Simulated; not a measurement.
# BaTiO3: ideal shear of a crystal plane

All numbers below come from an electronic-structure code, DFT r2SCAN+U, scalar-relativistic, plane waves, PAW. Settings: plane waves to 500 eV, k-mesh 6×6×2 (Γ-centred), Gaussian smearing 0.05 eV. U_eff on d shells: Ti 4 eV. No spin polarisation. Energies are free energies at this smearing, counted from the undisturbed cell; pressure is positive in compression.

Zero of the scan (relaxed at this level; it needn't be the usual structure):

```
Ba Ti O
1.0
     0.00000   -4.00361    0.00000
     0.00000    0.00000   -4.00361
    12.01083    0.00000    0.00000
Ba Ti O
3 3 9
Direct
  0.50000 0.50000 0.91667
  0.50000 0.50000 0.25000
  0.50000 0.50000 0.58333
  0.00000 0.00000 0.08333
  0.00000 0.00000 0.41667
  0.00000 0.00000 0.75000
  0.00000 0.00000 0.91667
  0.00000 0.00000 0.25000
  0.00000 0.00000 0.58333
  0.50000 0.00000 0.75000
  0.50000 0.00000 0.08333
  0.50000 0.00000 0.41667
  0.00000 0.50000 0.75000
  0.00000 0.50000 0.08333
  0.00000 0.50000 0.41667
```

The cut lies on the cell's a–b face, a (1 0 0) plane (indices in the standard cell, whose axes needn't be the Cartesian ones shown) of area 16.03 Å², between layers 2.00 Å apart. Vector c is tilted by f times 1·a + 0·b (length 4.004 Å) with the atoms' Cartesian places fixed: one unrelaxed fault a cell. The traction is dγ/du, the slope of γ against the slip u in Å. Some rows repeat others by symmetry and weren't run.

| f | γ (mJ/m²) | traction (GPa) |
| --- | --- | --- |
| 0.0000 | 0 | 0.0 |
| 0.1000 | 485 | 24.3 |
| 0.2000 | 1925 | 46.8 |
| 0.3000 | 4090 | 58.3 |
| 0.4000 | 6258 | 44.7 |
| 0.5000 | 7236 | 0.0 |
| 0.6000 | 6258 | -44.7 |
| 0.7000 | 4090 | -58.3 |
| 0.8000 | 1925 | -46.8 |
| 0.9000 | 485 | -24.3 |

Problem. Read off the first barrier and the stress needed to climb it, and compare with Frenkel's sinusoid.

Solution. The first sampled maximum lies at f = 0.500, a slip of 2.00 Å, with γ ≈ 7236 mJ/m², which stands in for the unstable fault energy γ_us, and the steepest sampled slope before it is 58.3 GPa. A sinusoid γ = γ_us sin²(πu/λ) with its maximum there has λ = 4.00 Å and a largest slope πγ_us/λ = 56.8 GPa (1 mJ/m² per Å = 0.01 GPa).

Problem. Is there a metastable fault on this line?

Solution. Apart from points where γ returns to about zero, no local minimum shows among the samples, so at this sampling the line offers no fault for a dislocation to split on; a fault can still lie off the line.

The cut is rigid; relaxing the faces lowers these energies and usually the stresses.

Cost: 6 runs of about 10 core-minutes in all, on Arm Neoverse V2 (shared hosts).